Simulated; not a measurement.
GeS: short molecular dynamics at 800 K

Level of theory: DFT PBEsol, scalar-relativistic, plane waves, PAW. Settings: plane waves to 420 eV, k-mesh 2×2×2 (shifted by 0.5, 0.5, 0.5 steps), Fermi–Dirac smearing 0.069 eV. The mesh is coarse. No spin polarisation.

16 atoms, starting at 1.02 times the perfect crystal's volume (space group Cmcm, not the usual structure, the cell as given, not relaxed at this level); Nosé–Hoover thermostat at 800 K, fixed cell; 35 steps of 6 fs. The run is short and not equilibrated. The time step is on the long side.

First frame:

```xyz
16
Lattice="-1.9469 5.5656 3.8873 -1.9469 5.5656 -3.8873 -7.7877 0.0000 0.0000" Properties=species:S:1:pos:R:3 pbc="T T T"
Ge   -3.8939    1.5395    0.9718
Ge   -5.8408    7.1051    0.9718
Ge   -7.7877    1.5395    0.9718
Ge   -9.7346    7.1051    0.9718
Ge   -1.9469    4.0262   -0.9718
Ge   -3.8939    9.5918   -0.9718
Ge   -5.8408    4.0262   -0.9718
Ge   -7.7877    9.5918   -0.9718
S    -3.8939    3.9060    0.9718
S    -5.8408    9.4716    0.9718
S    -7.7877    3.9060    0.9718
S    -9.7346    9.4716    0.9718
S    -1.9469    1.6596   -0.9718
S    -3.8939    7.2252   -0.9718
S    -5.8408    1.6596   -0.9718
S    -7.7877    7.2252   -0.9718
```

```yaml
Mean_temperature_over_the_second_half: 604 K
Mean_pressure_over_the_second_half_kinetic_part_included: -1.8 GPa
Mean_potential_energy_above_the_perfect_crystal_as_given_at_volume_ratio_1;_besides_heat_the_difference_comes_from_the_volume_2_%_larger_and_the_crystal's_own_forces_of_up_to_0.18_eV/Å_and_pressure_of_-1.7_GPa;_its_own_run_had_another_smearing_without_effect_beside_its_gap: 69 meV/atom
Drift_of_the_conserved_energy_over_the_run: 0.52 meV/atom
Mean-square_drift_of_Ge_from_first_to_last_step_mean_shift_of_all_atoms_removed: 0.10 Å²
Mean-square_drift_of_S_from_first_to_last_step_mean_shift_of_all_atoms_removed: 0.09 Å²
```

Pair distribution functions g(r), second half of the run, up to half the cell's height:

| r (Å) | Ge-Ge | Ge-S | S-S |
| --- | --- | --- | --- |
| 2.15 | 0.0 | 0.0 | 0.0 |
| 2.25 | 0.0 | 0.5 | 0.0 |
| 2.35 | 0.0 | 2.3 | 0.0 |
| 2.45 | 0.0 | 4.7 | 0.0 |
| 2.55 | 0.0 | 5.4 | 0.0 |
| 2.65 | 0.0 | 2.2 | 0.0 |
| 2.75 | 0.0 | 1.6 | 0.0 |
| 2.85 | 0.0 | 1.6 | 0.0 |
| 2.95 | 0.0 | 1.3 | 0.0 |
| 3.05 | 1.1 | 1.3 | 0.1 |

Along the run (potential energy from its first value; pressure with the kinetic part):

| t (fs) | T (K) | ΔE_pot (meV/atom) | P (GPa) |
| --- | --- | --- | --- |
| 0.0 | 800 | 0.0 | -2.3 |
| 6.0 | 782 | 2.3 | -2.5 |
| 12.0 | 730 | 8.7 | -2.6 |
| 18.0 | 662 | 17.2 | -2.6 |
| 24.0 | 594 | 25.7 | -2.6 |
| 30.0 | 538 | 32.8 | -2.4 |
| 36.0 | 499 | 37.9 | -2.3 |
| 42.0 | 476 | 41.1 | -2.0 |
| 48.0 | 465 | 43.2 | -1.7 |
| 54.0 | 460 | 44.6 | -1.3 |
| 60.0 | 456 | 46.1 | -0.7 |
| 66.0 | 449 | 48.2 | -0.2 |
| 72.0 | 436 | 51.3 | 0.5 |
| 78.0 | 415 | 55.4 | 1.1 |
| 84.0 | 395 | 59.7 | 1.7 |
| 90.0 | 387 | 62.6 | 2.2 |
| 96.0 | 400 | 63.0 | 2.5 |
| 102.0 | 432 | 61.2 | 2.7 |
| 108.0 | 476 | 58.4 | 2.6 |
| 114.0 | 526 | 55.2 | 2.3 |
| 120.0 | 584 | 51.3 | 1.8 |
| 126.0 | 652 | 46.2 | 1.1 |
| 132.0 | 721 | 40.7 | 0.3 |
| 138.0 | 775 | 37.1 | -0.6 |
| 144.0 | 796 | 37.3 | -1.5 |
| 150.0 | 777 | 41.9 | -2.3 |
| 156.0 | 723 | 50.5 | -2.9 |
| 162.0 | 647 | 61.4 | -3.4 |
| 168.0 | 565 | 72.6 | -3.8 |
| 174.0 | 494 | 82.5 | -4.0 |
| 180.0 | 447 | 89.3 | -4.1 |
| 186.0 | 434 | 91.9 | -4.1 |
| 192.0 | 458 | 90.1 | -4.0 |
| 198.0 | 516 | 84.3 | -3.8 |
| 204.0 | 597 | 75.8 | -3.4 |
| 210.0 | 688 | 66.6 | -3.0 |

Cost: 1 run of about 4.1 core-minutes (earlier runs that led there not counted), on Intel Xeon 6975P-C (Granite Rapids) (shared hosts).